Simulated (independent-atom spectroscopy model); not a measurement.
Electron backscattering and penetration of SrCoO₃

Material: SrCoO₃, density 5.755 g/cm³ (from a cell in the Crystallography Open Database). Monte Carlo simulation with 6000 electron tracks, free-atom Dirac elastic cross sections and the Joy-Luo stopping power; no straggling, secondaries or channelling.

Beam tilt 45° from the normal.

```
beam (keV)  backscatter coefficient  mean exit energy / beam energy  depth holding 99 % of tracks (nm)  median deposition depth (nm)  radius holding 90 % of exits (nm)
         5                     0.36                            0.70                                150                            43                                 95
         7                     0.36                            0.71                                260                            75                                160
        10                     0.36                            0.71                                460                           130                                290
```

Run: 0.59 s of CPU time on 1 thread of Intel(R) Xeon(R) Processor @ 2.60GHz (shared host), peak memory 0.87 GiB.
